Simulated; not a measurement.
Crystal: EuO.

```
Eu O
1.0
     0.00000    2.57195    2.57195
     2.57195    0.00000    2.57195
     2.57195    2.57195    0.00000
Eu O
1 1
Direct
  0.00000 0.00000 0.00000
  0.50000 0.50000 0.50000
```

Base run:

```yaml
Program: an electronic-structure code
Functional: revPBE
Potentials_or_basis: built-in PAW
Cutoff: "420 eV (not typed: the program's choice for these potentials)"
k_mesh: 9 × 9 × 9
Occupations: fermi-dirac, width 0.05 eV
Spin: collinear spin, ferromagnetic start
Starting_moments: "[7.0, 0.0] μB"
```

Its results: band gap on the k mesh none (metal or under the smearing width); pressure -1.5 GPa; net moment 6.99 μB per cell; site moments Eu +6.63; O -0.09 μB.

Question: The run is repeated on the same cell with these changes: functional from revPBE to RPBE. What comes out?

Answer: Band gap on the k mesh none (metal or under the smearing width); pressure -0.6 GPa; net moment 6.99 μB per cell; site moments Eu +6.63; O -0.09 μB.

Caveats: spin-orbit coupling is left out, which moves the levels of the heavy elements; a cell with one magnetic atom can't hold antiferromagnetic order, which such compounds often take; without U or exact exchange the f levels are misplaced, which can close gaps and shift moments and volumes; the PAW data sets come from PBE, with cores solved anew for the run's functional, which leaves a small shift of forces and pressure.

Wall times with 2 atoms in the input: revPBE band structure, 4.4 s; RPBE band structure, 4.5 s. They ran on 2 threads of Arm Neoverse V1. Launch command: `dft run input.yaml --threads 2 --pin off --max-ram 5632MiB --backend cpu --events-out ev --progress --plain --runs-dir out`. The times give a sense of scale, and aren't a controlled comparison. The hosts were shared, so the times are rough. The program was a development build.
